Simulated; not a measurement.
# Al3Pd2: the cost of one run

Method: DFT PBE, scalar-relativistic, plane waves, PAW.

### 1 The structure to begin with

Symmetry: P-3m1, No. 164, trigonal system. Conventional cell: a = 4.212 Å, b = 4.212 Å, c = 5.172 Å, α = 90.00°, β = 90.00°, γ = 120.00°. Al (site symmetry -3m) has 6 Pd at 2.56 Å as nearest neighbours. Al (site symmetry 3m) has 5 Pd at 2.52 to 2.65 Å and 3 Al at 2.86 Å as nearest neighbours. Pd (site symmetry 3m) has 8 Al at 2.52 to 2.65 Å as nearest neighbours.

Structure file:

```cif
data_structure
_symmetry_space_group_name_H-M 'P 1'
_symmetry_Int_Tables_number 1
_cell_length_a 4.2122
_cell_length_b 4.2122
_cell_length_c 5.1724
_cell_angle_alpha 90.000
_cell_angle_beta 90.000
_cell_angle_gamma 120.000
_cell_volume 79.47
loop_
_atom_site_label
_atom_site_type_symbol
_atom_site_fract_x
_atom_site_fract_y
_atom_site_fract_z
_atom_site_occupancy
Al1 Al 0.00000 0.00000 0.00000 1
Al2 Al 0.33333 0.66667 0.64493 1
Al3 Al 0.66667 0.33333 0.35507 1
Pd1 Pd 0.33333 0.66667 0.15687 1
Pd2 Pd 0.66667 0.33333 0.84313 1
```

The start is a polymorph listed in a database, not an invented cell.

### 2 Probe: one point on a coarse mesh

input.yaml

```yaml
crystal:
  lattice:
    - [4.21215345, 0.0, 0.0]
    - [-2.10607673, 3.64783189, 0.0]
    - [0.0, 0.0, 5.17238426]
  atoms:
    - { symbol: Al, position: [0.0, 0.0, 0.0] }
    - { symbol: Al, position: [0.33333333, 0.66666667, 0.64492893] }
    - { symbol: Al, position: [0.66666667, 0.33333333, 0.35507107] }
    - { symbol: Pd, position: [0.33333333, 0.66666667, 0.1568725] }
    - { symbol: Pd, position: [0.66666667, 0.33333333, 0.8431275] }
basis:
  ecutwfc: 420
kpoints:
  mp_grid: { grid: [6, 6, 4] }
hamiltonian:
  xc: pbe
scf:
  occupations: { method: gaussian, width: 0.1 }
  lower_state_search: "off"
output:
  forces: true
  stress: true
  eigenvalues: true
```

Started as:

```sh
> dft run input.yaml --threads 1 --pin off --max-ram 2560MiB --backend cpu --events-out ev --progress --plain --runs-dir out
```

What time and memory should one allow on 1 thread of Arm Neoverse V1, shared host?

About 2.7 s, with a peak of 0.33 GiB.
